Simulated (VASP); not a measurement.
The system is AgNO3.

```
Ag O N
1.0
     2.58000    1.48956    5.52667
    -2.58000    1.48956    5.52667
     0.00000   -2.97913    5.52667
Ag O N
2 6 2
Direct
  0.50000 0.50000 0.50000
  0.00000 0.00000 0.00000
  0.99560 0.52180 0.64500
  0.64500 0.99560 0.52180
  0.52180 0.64500 0.99560
  0.14500 0.02180 0.49560
  0.02180 0.49560 0.14500
  0.49560 0.14500 0.02180
  0.72450 0.72450 0.72450
  0.22450 0.22450 0.22450
```

- Program: VASP 6.6.1
- Task: single point
- Functional: PBE
- Potentials or basis: VASP PAW PBE potentials, release 64 (Ag, O, N)
- Cutoff: 520 eV
- k mesh: 6 × 6 × 6
- Occupations: fermi-dirac, width 0.05 eV
- Spin: no spin polarisation

On this cell: pressure 2.2 GPa; largest force 1.050 eV/Å; band gap on the k mesh 1.78 eV, indirect (least direct gap 2.02 eV).

The same run follows on a disturbed copy (atoms moved at random, drawn with an rms of 0.05 Å):

```xyz
10
Lattice="2.5800 1.4896 5.5267 -2.5800 1.4896 5.5267 0.0000 -2.9791 5.5267" Properties=species:S:1:pos:R:3 pbc="T T T"
Ag   -0.0155   -0.0319    8.2805
Ag   -0.0291   -0.0021    0.0070
O     1.2468    0.3491   11.9535
O    -0.9285    0.8707   11.9442
O    -0.3000   -1.2193   11.9727
O     0.3698   -1.2226    3.6595
O    -1.2574    0.3087    3.7159
O     0.8829    0.9705    3.6906
N     0.0729   -0.0477   12.0515
N    -0.0235   -0.0077    3.7291
```

Question: What does the disturbed cell give?

Answer: The energy moves by +31.5 meV/atom; pressure 0.3 GPa; largest force 4.665 eV/Å; band gap on the k mesh 1.59 eV, indirect (least direct gap 1.75 eV).

Forces on the atoms (eV/Å):
```
Ag   0.153  0.053 -0.033
Ag   0.061 -0.203  0.028
O    0.979 -0.224  0.477
O    1.726 -0.613  0.638
O    0.345 -1.819  0.538
O   -0.455  0.845  0.292
O    0.567 -0.492  0.142
O   -1.310 -1.581  0.229
N   -3.279  2.863 -1.678
N    1.213  1.173 -0.633
```

Stress tensor (GPa, compression positive):
```
-0.83  0.57 -0.10
 0.57  0.08  0.34
-0.10  0.34  1.76
```

Caveats: forces of over 1 eV/Å show positions far from the minimum, so gaps and moduli don't describe the material at rest (some runs); the standard files for N, O and F lose accuracy on very short bonds (some runs).

A k mesh can miss the band edges.

Of two timed runs behind this (PBE single point; inputs of 10 atoms), the shorter needed 1.9 min of wall time and the longer 6.4 min, on one MPI rank of Intel Xeon 6975P-C (Granite Rapids). Launch command: `mpirun -np 1 vasp_std > vasp.out`. The hosts were shared with other jobs.
